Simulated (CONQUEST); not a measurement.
Crystal: ZrC.

```
Zr C
1.0
     3.34462    0.00000    0.00000
     0.00000    3.34462    0.00000
     0.00000    0.00000    4.73000
Zr C
2 2
Direct
  0.00000 0.00000 0.50000
  0.50000 0.50000 0.00000
  0.00000 0.00000 0.00000
  0.50000 0.50000 0.50000
```

- Program: CONQUEST 1.3
- Task: single point
- Functional: PBEsol
- Potentials or basis: PseudoDojo NC PBEsol, DZP, grid cutoff 120 Ha
- k mesh: 8 × 8 × 6
- Occupations: fermi-dirac, width 0.05 eV
- Spin: no spin polarisation

On this cell: pressure -7.1 GPa; largest force zero by symmetry; band gap on the k mesh none (metal or under the smearing width).

The same run follows on a disturbed copy (atoms moved at random, drawn with an rms of 0.05 Å):

```
CELL_PARAMETERS angstrom
3.34462 0.00000 0.00000
0.00000 3.34462 0.00000
0.00000 0.00000 4.73000
ATOMIC_POSITIONS crystal
Zr 0.49944 0.49711 0.99303
Zr 0.99944 0.99711 0.49303
C 0.01375 0.99689 0.99217
C 0.51375 0.49689 0.49217
```

What changes?

The energy (extrapolated to zero smearing) moves by +3.8 meV/atom; pressure -6.7 GPa; largest force 0.355 eV/Å; band gap on the k mesh none (metal or under the smearing width).

Forces on the atoms (eV/Å):
```
Zr   0.351  0.016 -0.051
Zr   0.351  0.016 -0.051
C   -0.344 -0.002  0.036
C   -0.344 -0.002  0.036
```

The forces don't sum to zero, so they hold noise of the program's grid.

Caveats: the box holds several primitive cells, so bands are folded and the points are those of the box's own zone; the basis of atomic orbitals isn't converged, which shifts pressures, moduli and gaps; the run breaks the cell's symmetry a little (some runs).

Time and hardware: of two timed runs behind this (PBEsol single point), the shorter took 4.7 min of wall time and the longer 4.8 min, on one thread of Intel Xeon Platinum 8259CL (Skylake/Cascade Lake). Launch command: `OMP_NUM_THREADS=1 Conquest`. The hosts were shared, so the times are rough.
